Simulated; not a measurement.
EuAl2Ge2:

```
CELL_PARAMETERS angstrom
4.21400 0.00000 0.00000
-2.10700 3.64943 0.00000
0.00000 0.00000 7.32000
ATOMIC_POSITIONS crystal
Eu 0.00000 0.00000 0.00000
Ge 0.66667 0.33333 0.73160
Ge 0.33333 0.66667 0.26840
Al 0.66667 0.33333 0.36170
Al 0.33333 0.66667 0.63830
```

Program: an electronic-structure code. Alike in all runs: potentials or basis built-in PAW; cell as given; cutoff (eV) 420.

Q: Order these runs on this cell by their pressure, lowest first.
A. level PBE; spin collinear, ferromagnetic start; k mesh 7 × 7 × 4; smearing gaussian 0.015 eV
B. level RPBE; spin collinear, ferromagnetic start; k mesh 7 × 7 × 4; smearing fermi-dirac 0.05 eV; points for each segment of the path 14
C. level PBEsol; spin non-collinear, ferromagnetic start, SOC; k mesh 5 × 5 × 3; smearing fermi-dirac 0.05 eV; points for each segment of the path 14

A: C (-2.7 GPa), A (0.0 GPa), B (1.8 GPa).

Caveats: the PAW data sets come from PBE, with cores solved anew for the run's functional, which leaves a small shift of forces and pressure (some runs); the thresholds are loose for stress (some runs).

Cost: 3 timed runs behind this (inputs of 5 atoms) took 6.3 s to 4.4 min of wall time each, on 2 threads of Intel Xeon 6975P-C (Granite Rapids) or Intel Xeon Platinum 8488C (Sapphire Rapids). The hosts were shared with other jobs. The program was a development build.
